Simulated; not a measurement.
## cotunnite-structured ThS2: what the numbers say

**What was measured.** A cell as deposited of orthorhombic ThS2 (space group Pnma), temperature not stated, from the Crystallography Open Database (1984), has axes, shortest first, 4.273, 7.267, 8.615 Å and 22.29 Å³/atom.

The computed numbers are results of r²SCAN, scalar-relativistic (no spin polarisation) in a plane-wave PAW code at 500 eV, 4×6×4 k-mesh, Gaussian smearing of 0.05 eV. The datasets are the program's generated set soft_2.

The start was a prototype's sites filled with these elements; the Crystallography Open Database holds the compound in this structure.

The relaxed structure (symmetry read at 0.01 Å). It takes space group Pnma (No. 62, orthorhombic). The conventional cell has a = 7.289 Å, b = 4.310 Å, c = 8.646 Å, α = 90.00°, β = 90.00°, γ = 90.00°. Th (site symmetry m) has 7 S at 2.81 to 2.98 Å as nearest neighbours. S (site symmetry m) has 4 Th at 2.81 to 2.86 Å and 2 S at 3.21 Å as nearest neighbours. S (site symmetry m) is surrounded by 5 Th at 2.92 to 3.30 Å and 2 S at 3.35 Å. (Neighbours are counted to 15 % beyond the shortest distance.)

Results at this level of theory:

- Volume: 22.63 Å³/atom
- Band gap: 1.42 eV
- Smallest direct gap: 1.42 eV
- f electrons (orthogonalised atomic orbitals): Th 0.65
- Formation energy from the elements (0 K, uncorrected): -2.30 eV/atom
- Bulk modulus (Birch–Murnaghan): 95 GPa
- Shear modulus (Hill): 37 GPa
- Young's modulus: 99 GPa
- Poisson's ratio: 0.33
- Elastically stable: yes

Should it be a metal or an insulator?

Formal charges Th⁴⁺, S²⁻ balance and leave closed shells on every ion, so a band insulator is expected, and the gap is 1.42 eV.

It is direct, 1.42 eV. Within 0.6 eV of the edges the projected states are 87 % S 3p at the top of the valence band and 49 % Th 6d at the bottom of the conduction band. The conduction edge mixes several shells, so no single label fits the gap.

How stiff is it, in energy terms?

B0·V0 = 94.6 GPa × 22.63 Å³ = 13.36 eV/atom sets the scale: near the minimum ΔE ≈ ½ B0 V0 x², with x = V/V0 − 1, and a pressure of 0.9 GPa squeezes the volume by about 1 %. At the ends of the curve: x = −4.0 % predicts 10.6 meV/atom and the run gives 11.8; x = +7.0 % predicts 32.9 meV/atom and the run gives 27.5. The curve is steeper than the parabola on the compressed side and flatter on the expanded side: the bulk modulus rises with pressure.

Which Debye temperature follows from the elastic moduli?

K = 96 GPa and G = 37 GPa (Hill). With a density of 7.242 g/cm³ (mean mass 98.7 u, 22.63 Å³/atom), K = 96.0 and G = 37.1 GPa from the unrounded constants, v_l = √((K + 4G/3)/ρ) = 4480 m/s and v_t = √(G/ρ) = 2260 m/s. The mean [(1/v_l³ + 2/v_t³)/3]^(−1/3) is 2540 m/s, and θ_D = (ħ/k_B)(6π²/V)^(1/3) v_m ≈ 270 K, with V the volume an atom.

**Comparison.** The computed cell (4.310, 7.289, 8.646 Å, 22.63 Å³/atom) differs from the database's by +1.5 % in volume, about +0.5 % in length. The static lattice lacks zero-point motion and thermal expansion, roughly 0.6 to 1.5 % in volume at 300 K (room temperature assumed) by Grüneisen's rule, γ·3k_BT/(B0·V0) with γ of 1 to 2.5, so this level's own overestimate is larger than the figure, nearer 2.1 to 3.0 %. Spin–orbit coupling, left out, also moves the volume of such heavy elements' compounds.

Semilocal functionals underestimate band gaps, commonly by a third or more. Scalar-relativistic only: spin–orbit splittings of the heavy atoms' levels are missing.

Wall time of the runs with 12 atoms in the input, where recorded: r2SCAN single point, 34 s; r2SCAN fixed-volume relaxation (5 runs), 41 to 64 s each; r2SCAN elastic-constant run, 8.2 min. They ran on 8 threads (processor not recorded). Each time covers all that its run computed. The program was a development build.
